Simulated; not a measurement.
**Two runs on ScPd3**

The cell is COD entry 1523568, as deposited and not checked against the literature; nothing was relaxed.

First run: DFT, PBE, all-electron LAPW, scalar-relativistic.

Command: `dft run input.yaml --threads 1 --pin off --max-ram 3072MiB --backend cpu --events-out ev --progress --plain --runs-dir out` The run took 50 s on 1 thread of AMD EPYC 9R14 (Zen 4), with other jobs on the host.

```yaml
crystal:
  lattice:
    - [3.969, 0.0, 0.0]
    - [0.0, 3.969, 0.0]
    - [0.0, 0.0, 3.969]
  atoms:
    - { symbol: Sc, position: [0.0, 0.0, 0.0] }
    - { symbol: Pd, position: [0.0, 0.5, 0.5] }
    - { symbol: Pd, position: [0.5, 0.0, 0.5] }
    - { symbol: Pd, position: [0.5, 0.5, 0.0] }
kpoints:
  mp_grid: { grid: [8, 8, 8] }
  band_path:
    path:
      - [0.0, 0.0, 0.0]
      - [0.0, 0.5, 0.0]
      - [0.5, 0.5, 0.0]
      - [0.0, 0.0, 0.0]
      - [0.5, 0.5, 0.5]
      - [0.0, 0.5, 0.0]
      - [0.5, 0.5, 0.5]
      - [0.5, 0.5, 0.0]
    npoints: 14
scf:
  occupations: { method: fermi_dirac, width: 0.05 }
hamiltonian:
  xc: pbe
  pseudopotentials: { kind: all_electron, lapw: { basis_error: 0.001 } }
output:
  forces: true
  stress: true
  eigenvalues: true
  populations: true
  dos: { projected: true, de: 0.2, e_range: [-14, 8] }
```

Result: converged; pressure 4.35 GPa; 12 SCF iterations.

Spin polarisation is left out, and whether a magnetic state lies lower isn't shown here.

The input is then changed:

```diff
@@ -10,5 +10,5 @@
     - { symbol: Pd, position: [0.5, 0.5, 0.0] }
 kpoints:
-  mp_grid: { grid: [8, 8, 8] }
+  mp_grid: { grid: [8, 8, 8], shift: [0.5, 0.5, 0.5] }
   band_path:
     path:
@@ -32,4 +32,6 @@
   eigenvalues: true
   populations: true
-  dos: { projected: true, de: 0.2, e_range: [-14, 8] }
+basis:
+  xc_grid: 3
+accuracy: medium
```

Question: What does the second run give?

Answer: It converged; energy at zero smearing +5.7 meV/atom from the first run; pressure 4.57 GPa; 12 SCF iterations.
